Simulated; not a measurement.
## Varying the input for SrGaGeH

The reference input for the program (plane-wave DFT with PAW):

```yaml
crystal:
  lattice:
    - [4.2221017938, 0.0, 0.0]
    - [-2.1110508969, 3.6564474108, 0.0]
    - [0.0, 0.0, 4.9691]
  atoms:
    - { symbol: Sr, position: [0.0, 0.0, 0.0] }
    - { symbol: Ga, position: [0.6666666667, 0.3333333333, 0.5585] }
    - { symbol: Ge, position: [0.3333333333, 0.6666666667, 0.4402] }
    - { symbol: H, position: [0.6666666667, 0.3333333333, 0.9056] }
basis:
  ecutwfc: 420
kpoints:
  mp_grid: { grid: [6, 6, 4] }
hamiltonian:
  xc: pbe
scf:
  occupations: { method: gaussian, width: 0.1 }
output:
  forces: true
  stress: true
  eigenvalues: true
```

Command:

```bash
dft run input.yaml --threads 1 --pin off --max-ram 1331MiB --backend cpu --events-out ev --progress --plain --runs-dir out
```

The run converges in 7 SCF iterations on 24 irreducible k-points: pressure 1.34 GPa, largest force 0.174 eV/Å, gap on the sampled k-points 0.51 eV.

These settings were drawn at random to show what each does; none of the numbers is a converged property of the crystal. Each trial's input is given as a difference from the reference's; energies are extrapolated to zero smearing where there is one, and pressure is positive in compression.

Trial 1:

```diff
 kpoints:
-  mp_grid: { grid: [6, 6, 4] }
+  mp_grid: { grid: [5, 6, 1] }
```

The run converges in 8 SCF iterations on 16 irreducible k-points: energy 230 meV per atom above the reference, pressure 2.49 GPa, largest force 0.246 eV/Å, gap on the sampled k-points 1.15 eV. It warns that the mesh lowers the symmetry.

Trial 2:

```diff
 hamiltonian:
-  xc: pbe
+  xc: pw92
```

The run converges in 7 SCF iterations on 24 irreducible k-points: pressure -3.34 GPa, largest force 0.095 eV/Å, gap on the sampled k-points 0.27 eV.

Trial 3:

```diff
 kpoints:
-  mp_grid: { grid: [6, 6, 4] }
+  mp_grid: { grid: [3, 3, 1] }
 scf:
+  eigensolver: { kind: davidson, full_accuracy: true }
+  max_iter: 97
+relax:
+  adjacent_minimum: "off"
+  f_tol: 0.009
+  max_steps: 10
```

The relaxation ends after 5 steps and 26 SCF iterations, 3.94 meV per atom in free energy under its start, at 19.18 Å³/atom: energy 312 meV per atom above the reference, pressure 2.42 GPa, largest force 0.003 eV/Å, gap on the sampled k-points 1.34 eV. It warns that the SCF threshold is loose for the stress.

Trial 4:

```diff
 basis:
-  ecutwfc: 420
+  ecutwfc: 310
+  ecutrho_ratio: 2
 scf:
+  convergence: { dr2_threshold: "1e-11 eV" }
+  max_iter: 58
```

The run converges in 10 SCF iterations on 24 irreducible k-points: energy 90.1 meV per atom below the reference, pressure 6.42 GPa, largest force 0.190 eV/Å, gap on the sampled k-points 0.52 eV. It warns that the cutoff lies under the recommended one, 420 eV for these potentials.

Trial 5:

```diff
 basis:
-  ecutwfc: 420
+  ecutwfc: 340
 hamiltonian:
+  dispersion: d3bj
```

The run converges in 7 SCF iterations on 24 irreducible k-points: pressure -0.75 GPa, largest force 0.174 eV/Å, gap on the sampled k-points 0.51 eV. It warns that the cutoff lies under the recommended one, 420 eV for these potentials.

Trial 6:

```diff
 crystal:
   atoms:
-    - { symbol: Ge, position: [0.3333333333, 0.6666666667, 0.4402] }
+    - { symbol: Ge, position: [0.3333333333, 0.6666666667, 0.4402], spin: 4.0 }
 basis:
-  ecutwfc: 420
+  ecutwfc: "15 Ha"
+  ecutrho_ratio: 2
 kpoints:
-  mp_grid: { grid: [6, 6, 4] }
+  mp_grid: { grid: [3, 3, 2] }
 scf:
+  lower_state_search: "off"
+  max_iter: 30
+  convergence: { dr2_threshold: "1e-6 eV" }
 output:
+  populations: true
+  dos: { projected: true }
+magnetization:
+  spin_polarized: true
```

The run converges in 16 SCF iterations on 6 irreducible k-points: energy 76.0 meV per atom above the reference, pressure 1.94 GPa, largest force 0.148 eV/Å, gap on the sampled k-points 0.52 eV, cell moment 0.00 μB. It warns that the cutoff lies under the recommended one, 420 eV for these potentials; that the SCF threshold is loose for the forces; that the starting moments were lost; that the SCF threshold is loose for the stress.

Time and hardware: 7 timed runs behind this (inputs of 4 atoms) took 5.3 to 20 s of wall time each (median 7.9 s), on one thread (processor not recorded). Of these: PBE+D3(BJ) single point, 5.3 s; PBE single point (4 runs), 7 to 8.8 s each; PBE relaxation, 20 s. The times give a sense of scale, and aren't a controlled comparison. The program was a development build.
